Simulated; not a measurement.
Density of states of SrHg (Pm-3m, a = 4.016 Å, b = 4.016 Å, c = 4.016 Å, α = 90.00°, β = 90.00°, γ = 90.00°), in states per eV and primitive cell, averaged over bins of 0.5 eV. Theory: DFT PBE, scalar-relativistic, plane waves, PAW.

Cutoff 420 eV; k points 10×10×10 on the computed 2-atom cell (Γ-centred); Gaussian smearing, width 0.10 eV; no spin polarisation.

The cell is relaxed at this level. The states (both spins) are summed by tetrahedra on a 15×15×15 mesh at the self-consistent density. Energies are bin centres; the table starts no lower than −8 eV and ends at 6 eV, or lower where the solved bands end.

It is a metal at this level.

```csv
E − E_F (eV),total,Hg 5d,Sr 5s,Hg 6s,Sr 4p
-7.00,19.68,19.49,0.06,0.08,0.02
-6.50,0.41,0.32,0.04,0.04,0.00
-6.00,0.28,0.00,0.12,0.15,0.00
-5.50,0.46,0.01,0.16,0.28,0.01
-5.00,0.77,0.02,0.17,0.56,0.01
-4.50,1.41,0.04,0.10,1.22,0.02
-4.00,0.73,0.01,0.02,0.66,0.00
-3.50,0.20,0.00,0.00,0.18,0.00
-3.00,0.06,0.00,0.00,0.05,0.00
-2.50,0.02,0.00,0.01,0.00,0.00
-2.00,0.22,0.00,0.18,0.01,0.00
-1.50,0.43,0.00,0.32,0.04,0.00
-1.00,0.75,0.01,0.48,0.06,0.00
-0.50,1.91,0.01,0.67,0.10,0.00
0.00,1.30,0.00,0.17,0.07,0.00
0.50,1.23,0.00,0.07,0.05,0.00
1.00,1.17,0.00,0.04,0.03,0.00
1.50,1.54,0.00,0.10,0.03,0.00
2.00,2.00,0.01,0.19,0.04,0.00
2.50,2.78,0.00,0.09,0.03,0.00
```

The columns after the total are the Löwdin projections on the occupied valence shells of the potentials. The rest of the total lies in shells that are empty in the free atom, which aren't projected, and between the atoms.

Spin-orbit coupling is left out, which matters for the bands of heavy elements.

Run times: 3 timed runs behind this needed 2.9 to 27 s of wall time each, on one thread (processor not recorded). Among them: PBE single point, 27 s. The program was a development build.
